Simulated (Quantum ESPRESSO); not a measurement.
Write an ASE script for Quantum ESPRESSO 7.5 that does the following.

- Task: single point
- Functional: PBE
- Potentials or basis: SSSP 1.3 efficiency PBE
- Cutoff: 748 eV
- Density cutoff: 5987 eV
- k mesh: 8 × 8 × 8
- Occupations: fermi-dirac, width 0.05 eV
- Spin: collinear spin, ferromagnetic start
- Starting moments: [2.0, 0.0] μB
- Mixing beta: 0.3
- Most SCF iterations: 120
- SCF threshold: 4e-10 Ry

The structure of PrS lies in POSCAR:

```
PrS
1.0
    0.0000000000      2.8666000000      2.8666000000
    2.8666000000      0.0000000000      2.8666000000
    2.8666000000      2.8666000000      0.0000000000
Pr S
1 1
Direct
    0.0000000000      0.0000000000      0.0000000000
    0.5000000000      0.5000000000      0.5000000000
```

The input as run:

run.py

```python
import numpy as np
from ase.calculators.espresso import Espresso, EspressoProfile
from ase.io import read

atoms = read('POSCAR')
atoms.set_initial_magnetic_moments([2.0, 0.0])

input_data = {
    'control': {'calculation': 'scf', 'prefix': 'pwscf', 'outdir': './tmp', 'tprnfor': True, 'tstress': True, 'disk_io': 'nowf'},
    'system': {'ecutwfc': 55.0, 'ecutrho': 440.0, 'nbnd': 19, 'occupations': 'smearing', 'smearing': 'fd', 'degauss': 0.00367493, 'nspin': 2},
    'electrons': {'conv_thr': 4e-10, 'electron_maxstep': 120, 'mixing_beta': 0.3},
}
pseudopotentials = {'S': 's_pbe_v1.4.uspp.F.UPF', 'Pr': 'Pr.paw.z_13.atompaw.wentzcovitch.v1.2.upf'}
profile = EspressoProfile(command='pw.x', pseudo_dir='pseudo')
dft = Espresso(profile=profile, input_data=input_data, pseudopotentials=pseudopotentials, kpts=(8, 8, 8), koffset=(0, 0, 0))
atoms.calc = dft

print(f'energy {atoms.get_potential_energy():.8f} eV')
print('forces (eV/A)')
print(np.round(atoms.get_forces(), 6))
print('stress (eV/A^3, Voigt)')
print(np.round(atoms.get_stress(), 8))
print(f'Fermi level {dft.get_fermi_level():.4f} eV')
```

Potentials or basis: SSSP 1.3 efficiency PBE.

Command:

```console
$ OMP_NUM_THREADS=1 python run.py
```

It gave:

```yaml
Pressure: 1.6 GPa
Band_gap_on_the_k_mesh: none (metal or under the smearing width)
Net_moment: 2.49 μB per cell
Absolute_moment: 2.56 μB per cell
Site_moments: Pr +2.20; S -0.03 μB
Valence_electrons_inside_the_program's_atomic_spheres: Pr 10.03; S 5.37
```

Caveat: the magnetic or orbital state may not be the lowest; spin-orbit coupling is left out, which moves the levels of the heavy elements; without U or exact exchange the f levels are misplaced, which can close gaps and shift moments and volumes.

Run time: 2.4 min on 1 thread of Intel(R) Xeon(R) Platinum 8488C (Sapphire Rapids), on a shared host, peak memory 0.55 GiB.
